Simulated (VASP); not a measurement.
# SnO₂: 2 changes to a working input (Mössbauer parameters)

SnO₂, Pa-3 (no. 205), 12 atoms in the cell. PBE, Moessbauer parameters; PAW potentials Sn_d, O (PBE set).

This input works:

INCAR:
```
GGA = PE ; PREC = Accurate
ENCUT = 600 ; EDIFF = 1E-7
LREAL = F ; LASPH = T
ALGO = Normal ; NELM = 120
LWAVE = F ; LCHARG = F
ISMEAR = 0 ; SIGMA = 0.02
LEFG = T ; QUAD_EFG = -132 -25.58
KPAR = 4
```

KPOINTS:
```
Automatic mesh
0
Gamma
  6 6 6
  0 0 0
```

POSCAR:
```
SnO2
1.0
    5.1752560000      0.0000000000      0.0000000000
    0.0000000000      5.1752560000      0.0000000000
    0.0000000000      0.0000000000      5.1752560000
Sn O
4 8
Direct
    0.0000000000      0.0000000000      0.0000000000
    0.5000000000      0.0000000000      0.5000000000
    0.5000000000      0.5000000000      0.0000000000
    0.0000000000      0.5000000000      0.5000000000
    0.6610980000      0.8389020000      0.1610980000
    0.8389020000      0.1610980000      0.6610980000
    0.1610980000      0.6610980000      0.8389020000
    0.3389020000      0.3389020000      0.3389020000
    0.6610980000      0.6610980000      0.6610980000
    0.8389020000      0.3389020000      0.1610980000
    0.1610980000      0.8389020000      0.3389020000
    0.3389020000      0.1610980000      0.8389020000
```

Commands:
```
cat potpaw_PBE.64/Sn_d/POTCAR potpaw_PBE.64/O/POTCAR > POTCAR
mpirun -np 4 vasp_std > vasp.out
```

Change A:

```
- EDIFF = 1e-07
+ EDIFF = 0.01
```

Change B:

```
- ENCUT = 600
+ ENCUT = 180
```

How does each of the changed runs end?

## Answer

- A: The run ends normally, and stays near the working input's results: quadrupole splitting within 0.02 mm/s.
- B: The run ends normally, but its results are wrong: quadrupole splitting off by up to 0.148 mm/s. Cutoff far too low.

The working inputs serve as the yardstick here. Their own meshes and cutoffs needn't be converged.

Time and hardware: 4 timed runs behind this (inputs of 12 atoms) needed 14 s to 22 min of wall time each, on 4 MPI ranks of Intel Xeon Platinum 8259CL (Skylake/Cascade Lake). For example: PBE relaxation, 22 min. The hosts were shared with other jobs.
